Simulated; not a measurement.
# Na2Te: energies, forces and stress near the listed structure, part 2 of 2

A set of self-consistent runs on Na2Te under further strains and shifts, swapped elements, to map its energy surface near the listed cell.

DFT PBE, scalar-relativistic, plane waves, PAW. The steps go on from the part before.

**5. Variant: ecutwfc left out**

The COD entry's cell or inner coordinates are ideal or old and differ from later refinements, so a difference from it is no clean test against experiment.

File input.yaml:

```yaml
crystal:
  lattice:
    - [0.0, 3.500578501, 3.500578501]
    - [3.500578501, 0.0, 3.500578501]
    - [3.500578501, 3.500578501, 0.0]
  atoms:
    - { symbol: Na, position: [0.25, 0.25, 0.25] }
    - { symbol: Na, position: [0.75, 0.75, 0.75] }
    - { symbol: Se, position: [0.0, 0.0, 0.0] }
kpoints:
  mp_grid: { grid: [8, 8, 8] }
hamiltonian:
  xc: pbe
scf:
  occupations: { method: gaussian, width: 0.02 }
output:
  forces: true
  eigenvalues: true
  stress: true
```

On the command line:

```
$ dft run input.yaml --threads 1 --pin off --max-ram 1331MiB --backend cpu --events-out ev --progress --plain --runs-dir out
```

The log of the run, shortened:

```text
Warning: RAYON_NUM_THREADS=1 ignored (pool sized by the plan → 1); use --threads N
[...]
Pseudopotentials: kind: paw
Pseudopotential: Na, paw, valence charge 9, recommended cutoff 420 eV (normal), Na.paw
Pseudopotential: Se, paw, valence charge 16, recommended cutoff 420 eV (normal), Se.paw
Functional definition: PBE
[...]
Crystal: 3 atoms, lattice volume = 85.793 Å³
Basis set: ecut = 420 eV, 1687 PW (Γ), exchange–correlation on 72×72×72 points (8 copies of the dense FFT grid, shifted against one another)
Bands: 21, of which v1, the nominal top of the filled ones, is band 17 counted from 1 (16 counted from 0)
Symmetry: 48 space group operations
Space group: Fm-3m (ITA 225), of the structure as read, at distance tolerance 4.4e-5 Å
k-points: 29 of 512
[...]
SCF iter   1: F=—  HF=-8445.106471 eV  |F-HF|=—  |Δ(HF+E_count)|=         —  Δρ=3.26e-4  dr2=7.77e-5  ethr=1.77e-3  ⟨swp⟩=6.1  Hψ=2579  notcnv=0
[...]
SCF iter   7: F=-8445.105360 eV  HF=-8445.105360 eV  |F-HF|=5.65e-8  |Δ(HF+E_count)|=   1.06e-6  Δρ=6.57e-6  dr2=6.79e-8  ethr=2.94e-10  ⟨swp⟩=3.0  Hψ=2436  notcnv=0
[...]
SCF converged after 7 iterations
Free energy (F): -8445.105360 eV
[...]
E sigma→0 (E₀):  -8445.105360 eV
Fermi energy:    3.075741 eV
[...]
--- Forces (eV/Å), atoms counted from 1 ---
  atom   1  Na     0.00000000    -0.00000000    -0.00000000
  atom   2  Na     0.00000000    -0.00000000    -0.00000000
  atom   3  Se     0.00000000     0.00000000     0.00000000
[...]
--- Stress (GPa, compression-positive) ---
       -1.370782       0.000000       0.000000
        0.000000      -1.370782       0.000000
        0.000000      -0.000000      -1.370782
  P = ⅓ Tr σ = -1.3708 GPa (-13.708 kbar)
--- Band table (eV; the first three rows and the last of 29) ---
  k-point 0: bands = ["-48.6362", "-48.6316", "-43.0259", "-43.0259", "-43.0259", "-43.0239", "-43.0239", "-20.5673", "-20.5673", "-20.5673", "-20.5394", "-20.5394", "-20.5394", "-8.3186", "2.1541", "2.1541", "2.1541", "3.9971", "8.9313", "8.9313", "8.9313"]
[...]
```

Wall time 11 s (1 thread of an x86-64 CPU, shared host); peak memory 0.38 GiB.

```csv
run,ending,energy change,pressure (GPa),gap (eV),force (eV/Å),cycles,time
step 4,converged,0,-1.4,1.84,0.00,7,9.5 s
variant,converged,0.0 meV/atom,-1.4,1.84,0.00,7,11 s
```

The changed keys (ecutwfc) make no visible difference here (energy 0.0 meV/atom).

**6. Substitution of an element, cell strained: Te → S, first probe**

Against the listed cell: S takes all sites of Te, and lengths are scaled by 0.958 as a first guess of the size; strain xx, yy, zz, yz, xz, xy = -0.5, -0.5, -0.5, +0.0, +0.0, +0.0 %.

File input.yaml:

```yaml
crystal:
  lattice:
    - [0.0, 3.4866855113, 3.4866855113]
    - [3.4866855113, 0.0, 3.4866855113]
    - [3.4866855113, 3.4866855113, 0.0]
  atoms:
    - { symbol: Na, position: [0.25, 0.25, 0.25] }
    - { symbol: Na, position: [0.75, 0.75, 0.75] }
    - { symbol: S, position: [0.0, 0.0, 0.0] }
basis:
  ecutwfc: 420
kpoints:
  mp_grid: { grid: [4, 4, 4] }
hamiltonian:
  xc: pbe
scf:
  occupations: { method: gaussian, width: 0.1 }
output:
  forces: true
  stress: true
  eigenvalues: true
```

On the command line:

```
$ dft run input.yaml --threads 1 --pin off --max-ram 1331MiB --backend cpu --events-out ev --progress --plain --runs-dir out
```

The log of the run, shortened:

```text
Warning: RAYON_NUM_THREADS=1 ignored (pool sized by the plan → 1); use --threads N
[...]
[... 2 set-up lines as earlier in the session ...]
Pseudopotential: S, paw, valence charge 6, recommended cutoff 420 eV (normal), S.paw
[... 1 set-up line as earlier in the session ...]
[...]
Crystal: 3 atoms, lattice volume = 84.775 Å³
Basis set: ecut = 420 eV, 1639 PW (Γ), exchange–correlation on 72×72×72 points (8 copies of the dense FFT grid, shifted against one another)
Bands: 16, of which v1, the nominal top of the filled ones, is band 12 counted from 1 (11 counted from 0)
[... 2 set-up lines as earlier in the session ...]
k-points: 8 of 64
[...]
SCF iter   1: F=—  HF=-3877.965173 eV  |F-HF|=—  |Δ(HF+E_count)|=         —  Δρ=6.55e-4  dr2=6.47e-4  ethr=1.77e-3  ⟨swp⟩=5.2  Hψ=604  notcnv=0
[...]
SCF iter   7: F=-3877.964570 eV  HF=-3877.964570 eV  |F-HF|=3.64e-8  |Δ(HF+E_count)|=   1.27e-7  Δρ=5.10e-6  dr2=4.54e-8  ethr=4.17e-10  ⟨swp⟩=3.0  Hψ=420  notcnv=0
[...]
SCF converged after 7 iterations
Free energy (F): -3877.964570 eV
[...]
E sigma→0 (E₀):  -3877.964570 eV
Fermi energy:    1.963650 eV
[...]
--- Forces (eV/Å), atoms counted from 1 ---
  atom   1  Na     0.00000000     0.00000000     0.00000000
  atom   2  Na    -0.00000000     0.00000000     0.00000000
  atom   3  S     -0.00000000     0.00000000     0.00000000
[...]
--- Stress (GPa, compression-positive) ---
       -3.440741       0.000000       0.000000
        0.000000      -3.440741      -0.000000
       -0.000000       0.000000      -3.440741
  P = ⅓ Tr σ = -3.4407 GPa (-34.407 kbar)
--- Band table (eV; the first three rows and the last of 8) ---
  k-point 0: bands = ["-49.7712", "-49.7664", "-21.6995", "-21.6995", "-21.6995", "-21.6711", "-21.6711", "-21.6711", "-8.9163", "1.0040", "1.0040", "1.0040", "2.9176", "8.0805", "8.0805", "8.0805"]
[...]
```

Wall time 4.7 s (1 thread of an x86-64 CPU, shared host); peak memory 0.32 GiB.

**7. One element swapped, cell strained: Te → S**

Changes to input.yaml since step 6:

```diff
@@ -12,3 +12,3 @@
 kpoints:
-  mp_grid: { grid: [4, 4, 4] }
+  mp_grid: { grid: [8, 8, 8] }
 hamiltonian:
@@ -16,3 +16,3 @@
 scf:
-  occupations: { method: gaussian, width: 0.1 }
+  occupations: { method: gaussian, width: 0.02 }
 output:
@@ -21 +21,2 @@
   eigenvalues: true
+  populations: true
```

On the command line:

```
$ dft run input.yaml --threads 1 --pin off --max-ram 1331MiB --backend cpu --events-out ev --progress --plain --runs-dir out
```

The log of the run, shortened:

```text
Warning: RAYON_NUM_THREADS=1 ignored (pool sized by the plan → 1); use --threads N
[...]
[... 4 set-up lines as earlier in the session ...]
[...]
Crystal: 3 atoms, lattice volume = 84.775 Å³
Basis set: ecut = 420 eV, 1639 PW (Γ), exchange–correlation on 72×72×72 points (8 copies of the dense FFT grid, shifted against one another)
Bands: 16, of which v1, the nominal top of the filled ones, is band 12 counted from 1 (11 counted from 0)
[... 2 set-up lines as earlier in the session ...]
k-points: 29 of 512
[...]
SCF iter   1: F=—  HF=-3877.968200 eV  |F-HF|=—  |Δ(HF+E_count)|=         —  Δρ=5.62e-4  dr2=4.07e-4  ethr=1.77e-3  ⟨swp⟩=6.0  Hψ=2232  notcnv=0
[...]
SCF converged after 7 iterations
Free energy (F): -3877.967658 eV
[...]
E sigma→0 (E₀):  -3877.967658 eV
Fermi energy:    1.957354 eV
[...]
--- Forces (eV/Å), atoms counted from 1 ---
  atom   1  Na     0.00000000     0.00000000    -0.00000000
  atom   2  Na    -0.00000000     0.00000000    -0.00000000
  atom   3  S     -0.00000000     0.00000000     0.00000000
[...]
--- Stress (GPa, compression-positive) ---
       -3.445666      -0.000000      -0.000000
       -0.000000      -3.445666       0.000000
       -0.000000       0.000000      -3.445666
  P = ⅓ Tr σ = -3.4457 GPa (-34.457 kbar)
--- Band table (eV; the first three rows and the last of 29) ---
  k-point 0: bands = ["-49.7697", "-49.7649", "-21.6979", "-21.6979", "-21.6979", "-21.6695", "-21.6695", "-21.6695", "-8.9221", "0.9991", "0.9991", "0.9991", "2.9153", "8.0788", "8.0788", "8.0788"]
[...]
--- Löwdin populations: 3 sites ---
  site symbol       q [e]
     0     Na      8.3746
     1     Na      8.3746
     2      S      7.1538
  spilling = 0.004037 (of n_electrons = 24.000000)
```

Wall time 8.3 s (1 thread of an x86-64 CPU, shared host); peak memory 0.35 GiB.

Site by site:

```csv
atom,Löwdin electrons
Na1,8.37
Na2,8.37
S3,7.15
```

**8. A distortion that keeps the symmetry**

What differs from the listed cell: strain xx, yy, zz, yz, xz, xy = +0.6, +0.6, +0.6, +0.0, +0.0, +0.0 %.

File input.yaml:

```yaml
crystal:
  lattice:
    - [0.0, 3.6782106, 3.6782106]
    - [3.6782106, 0.0, 3.6782106]
    - [3.6782106, 3.6782106, 0.0]
  atoms:
    - { symbol: Na, position: [0.25, 0.25, 0.25] }
    - { symbol: Na, position: [0.75, 0.75, 0.75] }
    - { symbol: Te, position: [0.0, 0.0, 0.0] }
basis:
  ecutwfc: 420
kpoints:
  mp_grid: { grid: [6, 6, 6] }
hamiltonian:
  xc: pbe
scf:
  occupations: { method: gaussian, width: 0.02 }
output:
  forces: true
  stress: true
  eigenvalues: true
```

On the command line:

```
$ dft run input.yaml --threads 1 --pin off --max-ram 1331MiB --backend cpu --events-out ev --progress --plain --runs-dir out
```

The log of the run, shortened:

```text
Warning: RAYON_NUM_THREADS=1 ignored (pool sized by the plan → 1); use --threads N
[...]
[... 4 set-up lines as earlier in the session ...]
[...]
Crystal: 3 atoms, lattice volume = 99.527 Å³
Basis set: ecut = 420 eV, 1917 PW (Γ), exchange–correlation on 72×72×72 points (8 copies of the dense FFT grid, shifted against one another)
Bands: 21, of which v1, the nominal top of the filled ones, is band 17 counted from 1 (16 counted from 0)
[... 1 set-up line as earlier in the session ...]
Space group: Fm-3m (ITA 225), of the structure as read, at distance tolerance 4.6e-5 Å
k-points: 16 of 216
[...]
SCF iter   1: F=—  HF=-9955.610044 eV  |F-HF|=—  |Δ(HF+E_count)|=         —  Δρ=6.29e-4  dr2=8.44e-4  ethr=1.77e-3  ⟨swp⟩=6.2  Hψ=1587  notcnv=0
[...]
SCF iter   6: F=-9955.608696 eV  HF=-9955.608696 eV  |F-HF|=5.77e-9  |Δ(HF+E_count)|=   3.14e-7  Δρ=2.78e-6  dr2=1.05e-8  ethr=2.94e-10  ⟨swp⟩=5.9  Hψ=1325  notcnv=0
[...]
SCF converged after 6 iterations
Free energy (F): -9955.608696 eV
[...]
E sigma→0 (E₀):  -9955.608696 eV
Fermi energy:    3.625300 eV
[...]
--- Forces (eV/Å), atoms counted from 1 ---
  atom   1  Na    -0.00000000     0.00000000     0.00000000
  atom   2  Na    -0.00000000     0.00000000    -0.00000000
  atom   3  Te    -0.00000000     0.00000000    -0.00000000
[...]
--- Stress (GPa, compression-positive) ---
       -0.188889       0.000000       0.000000
       -0.000000      -0.188889      -0.000000
       -0.000000       0.000000      -0.188889
  P = ⅓ Tr σ = -0.1889 GPa (-1.889 kbar)
--- Band table (eV; the first three rows and the last of 16) ---
  k-point 0: bands = ["-48.4870", "-48.4846", "-31.9731", "-31.9731", "-31.9731", "-31.9675", "-31.9675", "-20.4140", "-20.4140", "-20.4140", "-20.3968", "-20.3968", "-20.3968", "-6.5033", "2.6229", "2.6229", "2.6229", "4.6274", "8.3009", "8.3009", "8.3009"]
[...]
```

Run time: 6.3 s. Hardware: 1 thread of an x86-64 CPU, shared host; peak memory 0.36 GiB.

**9. Variant: n_extra_bands 8**

Changes to input.yaml since step 8:

```diff
@@ -17,5 +17,6 @@
   occupations: { method: gaussian, width: 0.02 }
+  n_extra_bands: 8
 output:
   forces: true
+  eigenvalues: true
   stress: true
-  eigenvalues: true
```

On the command line:

```
$ dft run input.yaml --threads 1 --pin off --max-ram 1331MiB --backend cpu --events-out ev --progress --plain --runs-dir out
```

The log of the run, shortened:

```text
Warning: RAYON_NUM_THREADS=1 ignored (pool sized by the plan → 1); use --threads N
scf.n_extra_bands = 8 over 17 filled bands (N_el = 34.0): the run solves 25 bands
[...]
[... 4 set-up lines as earlier in the session ...]
[...]
Crystal: 3 atoms, lattice volume = 99.527 Å³
Basis set: ecut = 420 eV, 1917 PW (Γ), exchange–correlation on 72×72×72 points (8 copies of the dense FFT grid, shifted against one another)
Bands: 25, of which v1, the nominal top of the filled ones, is band 17 counted from 1 (16 counted from 0)
[... 2 set-up lines as earlier in the session ...]
k-points: 16 of 216
[...]
SCF iter   1: F=—  HF=-9955.610040 eV  |F-HF|=—  |Δ(HF+E_count)|=         —  Δρ=5.71e-4  dr2=6.47e-4  ethr=1.77e-3  ⟨swp⟩=6.3  Hψ=1953  notcnv=0  defer=1
[...]
SCF iter   6: F=-9955.608696 eV  HF=-9955.608696 eV  |F-HF|=3.69e-9  |Δ(HF+E_count)|=   2.96e-8  Δρ=1.49e-6  dr2=2.32e-9  ethr=2.94e-10  ⟨swp⟩=8.9  Hψ=1809  notcnv=0
[...]
SCF converged after 6 iterations
Free energy (F): -9955.608696 eV
[...]
E sigma→0 (E₀):  -9955.608696 eV
Fermi energy:    3.625267 eV
[...]
--- Forces (eV/Å), atoms counted from 1 ---
  atom   1  Na     0.00000000    -0.00000000     0.00000000
  atom   2  Na    -0.00000000    -0.00000000     0.00000000
  atom   3  Te    -0.00000000     0.00000000     0.00000000
[...]
--- Stress (GPa, compression-positive) ---
       -0.188835      -0.000000       0.000000
       -0.000000      -0.188835      -0.000000
        0.000000       0.000000      -0.188835
  P = ⅓ Tr σ = -0.1888 GPa (-1.888 kbar)
--- Band table (eV; the first three rows and the last of 16) ---
[... band rows left out ...]
[...]
```

It took 5.5 s on 1 thread of an x86-64 CPU, shared host; peak memory 0.37 GiB.

```csv
run,ending,energy change,pressure (GPa),gap (eV),force (eV/Å),cycles,time
step 8,converged,0,-0.2,2.00,0.00,6,6.3 s
variant,converged,0.0 meV/atom,-0.2,2.00,0.00,6,5.5 s
```

Energy and cycle count are those of the reference, so the change (band count) left the result and the number of cycles as they were.

**10. Results**

What follows sums up all 2 parts.

| step | case | energy (meV/atom) | pressure (GPa) | largest force (eV/Å) | gap on the mesh (eV) |
| --- | --- | --- | --- | --- | --- |
| 2 | a change within a subgroup | +0.0 | 0.3 | 0.19 | 1.85 |
| 4 | one element swapped, cell strained: Te → Se | n/a | -1.4 | 0.00 | 1.84 |
| 7 | one element swapped, cell strained: Te → S | n/a | -3.4 | 0.00 | 1.92 |
| 8 | a distortion that keeps the symmetry | -22.1 | -0.2 | 0.00 | 2.00 |

Energies are counted from step 2, with the smearing taken to zero. Other atoms or functionals have another zero of energy (n/a). 

In words: Among the distorted cells of the listed formula and level the largest force, 0.19 eV/Å, acts on Na1 in step 2. Among the distorted cells of the listed formula and level the gap runs from 1.85 eV to 2.00 eV. These runs have no spin-orbit coupling; with Te it would split and shift bands.

These are semilocal Kohn-Sham gaps, which aren't the measured quantity. Such gaps usually fall short of the measured ones; spin-orbit coupling, left out here, narrows gaps with Te, so the two errors partly cancel.
